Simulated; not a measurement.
**LiPd: frozen-core PAW against all-electron methods**

```yaml
crystal:
  lattice:
    - [2.77623, 0.00000, 0.00000]
    - [-1.38811, 2.40428, 0.00000]
    - [0.00000, 0.00000, 4.10622]
  atoms:
    - { symbol: Li, position: [0.00000, 0.00000, 0.00000] }
    - { symbol: Pd, position: [0.33333, 0.66667, 0.50000] }
```

Atom numbers follow the list: Li1, Pd2.

Structure from Materials Project entry mp-2744 (possibly hypothetical), not relaxed further.

Spin polarisation is left out, and whether a magnetic state lies lower isn't shown here.

Methods: DFT, r2SCAN, PAW with the program's default frozen-core files, scalar-relativistic; DFT, r2SCAN, all-electron PAW with datasets made for the crystal, scalar-relativistic; DFT, r2SCAN, all-electron LAPW, scalar-relativistic.

For PAW: a Γ-centred 15×15×9 k mesh, Fermi–Dirac smearing of 0.05 eV, cutoff 500 eV, no spin polarisation; the PAW files were made with PBE, and the program remakes their frozen cores for this functional. The crystal-made all-electron datasets (AE datasets) take a cutoff of 260 eV at this cell. LAPW targets a basis error of 1 meV/atom. The runs share mesh, smearing and spin set-up. Plane-wave (PAW) pressures include the program's estimate of the Pulay term.

Stress and pressure are positive in compression.

No spin–orbit coupling: at heavy atoms the gradients can be off by tens of per cent for that reason.

In a metal, gradients converge slowly with the k mesh: the values move by tens of per cent from one mesh to another, at times in sign, so only the comparison on one mesh counts.

Levels count from the Fermi level.

```json
{"quantity": "pressure (GPa)", "PAW": "-0.01", "AE datasets": "-0.03", "LAPW": "-0.01"}
{"quantity": "stress xx (GPa)", "PAW": "-0.26", "AE datasets": "-0.27", "LAPW": "-0.26"}
{"quantity": "stress zz (GPa)", "PAW": "0.50", "AE datasets": "0.47", "LAPW": "0.48"}
{"quantity": "highest filled level at A (eV)", "PAW": "-1.286", "AE datasets": "-1.284", "LAPW": "-1.284"}
{"quantity": "lowest empty level at A (eV)", "PAW": "14.165", "AE datasets": "14.170", "LAPW": "14.169"}
{"quantity": "highest filled level at L (eV)", "PAW": "-0.092", "AE datasets": "-0.092", "LAPW": "-0.092"}
{"quantity": "lowest empty level at L (eV)", "PAW": "1.624", "AE datasets": "1.625", "LAPW": "1.625"}
{"quantity": "field gradient Vzz at Pd2 (10²¹ V/m²)", "PAW": "11.39", "AE datasets": "11.39", "LAPW": "–"}
```

Timing: 3 timed runs behind this (inputs of 2 atoms) took 31 to 47 s of wall time each, on one thread (processor not recorded). Launch command: `dft run input.yaml --threads 1 --pin off --max-ram 2048MiB --backend cpu --events-out ev --progress --plain --runs-dir out`. The program was a development build.
